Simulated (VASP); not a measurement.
A run of VASP 6.6.1 is set up as follows.

Contents of INCAR:

```
SYSTEM = ZnAg
PREC = Accurate ; ENCUT = 520
EDIFF = 1E-8 ; ISMEAR = -1
SIGMA = 0.15 ; LREAL = .FALSE.
LASPH = .TRUE. ; NELM = 60
ALGO = Fast ; ISIF = 2
LWAVE = .FALSE. ; LCHARG = .TRUE.
GGA = PE ; IBRION = 8
NSW = 1
```

File KPOINTS:

```
regular mesh
0
G
  14 14 14
  0 0 0
```

POSCAR

```
ZnAg
1.0
    3.1839906300      0.0000000000      0.0000000000
    0.0000000000      3.1839906300      0.0000000000
    0.0000000000      0.0000000000      3.1839906300
Zn Ag
1 1
Direct
    0.5000000000      0.5000000000      0.5000000000
    0.0000000000      0.0000000000      0.0000000000
```

Potentials or basis: VASP PAW PBE potentials, release 64 (Zn, Ag).

Run with:

```sh
$ cat potpaw_PBE.64/Zn/POTCAR potpaw_PBE.64/Ag/POTCAR > POTCAR
$ mpirun -np 1 vasp_std > vasp.out
```

Estimate the highest phonon frequency at Γ, LO-TO splitting left out.

147 cm⁻¹.

Phonon frequencies in cm⁻¹ (negative: imaginary):
```tsv
q point	frequencies
(0.000, 0.000, 0.000)	-1 -1 -1 147 147 147
```

Run time: the PBE phonon run behind this took 4.7 min of wall time on one MPI rank of Intel Xeon Platinum 8488C (Sapphire Rapids). The host was shared, so the time is rough.
